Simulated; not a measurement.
Crystal: VRu.

```
CELL_PARAMETERS angstrom
2.99000 0.00000 0.00000
0.00000 2.99000 0.00000
0.00000 0.00000 2.99000
ATOMIC_POSITIONS crystal
Ru 0.00000 0.00000 0.00000
V 0.50000 0.50000 0.50000
```

Base run:

| Property | Result |
| --- | --- |
| Program | unnamed code |
| Functional | PBE |
| Potentials or basis | built-in PAW |
| Cutoff | 420 eV (not typed: the program's choice for these potentials) |
| k mesh | 8 × 8 × 8 |
| Occupations | fermi-dirac, width 0.05 eV |
| Spin | collinear spin, ferromagnetic start |
| Starting moments | [0.5, 1.0] μB |
| Fixed moment | 1.5 μB |

Its results: pressure 8.4 GPa; site moments Ru +0.05; V +1.20 μB.

Problem. After a change of settings the same cell gave: pressure 12.7 GPa; site moments Ru +0.40; V +1.43 μB. Which change was it?
A. fixed moment from 1.5 μB to 4.5 μB; moments at the start from [0.5, 1.0] to [1.5, 3.0]
B. fixed moment from 1.5 μB to 2.2 μB; moments at the start from [0.5, 1.0] to [0.73, 1.47]
C. fixed moment from 1.5 μB to 3.8 μB; moments at the start from [0.5, 1.0] to [1.27, 2.53]
D. fixed moment from 1.5 μB to 6 μB; moments at the start from [0.5, 1.0] to [2.0, 4.0]

Solution. B.

Caveats: the total moment is fixed, so each spin has its own Fermi level; the thresholds are loose for stress.

Timing: 7 timed runs behind this (PBE single point; inputs of 2 atoms) needed 1.3 to 1.7 s of wall time each (median 1.5 s), on 2 threads of Arm Neoverse V1. Launch command: `dft run input.yaml --threads 2 --pin off --max-ram 5632MiB --backend cpu --events-out ev --progress --plain --runs-dir out`. The hosts were shared, so the times are rough. The program was a development build.
